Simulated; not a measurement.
Crystal: LuSb.

```
Lu Sb
1.0
     0.00000    3.03933    3.03933
     3.03933    0.00000    3.03933
     3.03933    3.03933    0.00000
Lu Sb
1 1
Direct
  0.00000 0.00000 0.00000
  0.50000 0.50000 0.50000
```

The cell is a database's computed one.

Base run:

| Property | Result |
| --- | --- |
| Program | unnamed code |
| Functional | LDA |
| Potentials or basis | all-electron LAPW, relativistic spinors |
| Cutoff | 221 eV |
| Density cutoff | 884 eV |
| Basis error allowed | 0.001 eV/atom |
| k mesh | 6 × 6 × 6 |
| Occupations | fermi-dirac, width 0.05 eV |
| Spin | spin-orbit coupling, no magnetisation |

Its results: pressure -5.0 GPa.

Question: The run is repeated on the same cell with these changes: functional from LDA to PBEsol. What comes out?

Answer: Pressure -2.8 GPa.

PBEsol binds less tightly than LDA, so the same cell stands under more pressure.

Caveats: the k mesh is thin for a metal, which can move the energy by tens of meV per atom.

Not every run made on this cell is shown here.

Time and hardware: of two timed runs behind this (inputs of 2 atoms), the shorter needed 1.8 min of wall time and the longer 3 min, on one thread of AMD EPYC 7R43 (Zen 3) or Arm Neoverse N1. The hosts were shared with other jobs. The program was a development build.
